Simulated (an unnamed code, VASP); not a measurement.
HgS: VASP beside the unnamed code

```
CELL_PARAMETERS angstrom
0.00000 2.77203 2.77203
2.77203 0.00000 2.77203
2.77203 2.77203 0.00000
ATOMIC_POSITIONS crystal
Hg 0.00000 0.00000 0.00000
S 0.50000 0.50000 0.50000
```

Change from the starting cell: volume scaled by 0.98.

Alike in both runs: task single point; functional PBEsol; k mesh 8 × 8 × 8; occupations fermi-dirac, width 0.05 eV; no spin polarisation.

|  | VASP | unnamed code |
| --- | --- | --- |
| version | VASP 6.6.1 | unnamed code |
| potentials or method | VASP PAW PBE potentials, release 64 (Hg, S) | unnamed-code PAW |
| plane-wave cutoff (eV) | 520 | 420 |
| valence electrons in the cell | 18 | 26 |

|  | VASP | unnamed code | unnamed code less VASP |
| --- | --- | --- | --- |
| gap on the k mesh at the Fermi level (eV) | none | none | - |
| pressure (GPa) | -3.3 | -3.7 | -0.42 |

A gap of «none» marks a metal or a gap that the smearing closes. The two sets of potentials don't hold the same shells in valence.

Caveats: the PAW data sets were made with another functional, which shifts forces and pressure a little (VASP); the PAW data sets come from PBE, with cores solved anew for the run's functional, which leaves a small shift of forces and pressure (unnamed code). Spin-orbit coupling is left out, which matters for the levels of Hg.

Cost of the runs:

|  | VASP | unnamed code |
| --- | --- | --- |
| wall time | not given | 2.1 s |
| run on | 1 core | 1 thread |
| processor | Intel Xeon 6975P-C (Granite Rapids) | Intel Xeon at 2.3 GHz |
| launch command | `mpirun -np 1 vasp_std > vasp.out` | `dft run input.yaml --threads 1 --pin off --max-ram 3584MiB --backend cpu --events-out ev --progress --plain --runs-dir out` |

Each run was timed once on a shared host, so it is rough. A run may also have computed things that aren't shown. The unnamed code was a development build. These times show the scale of the cost.
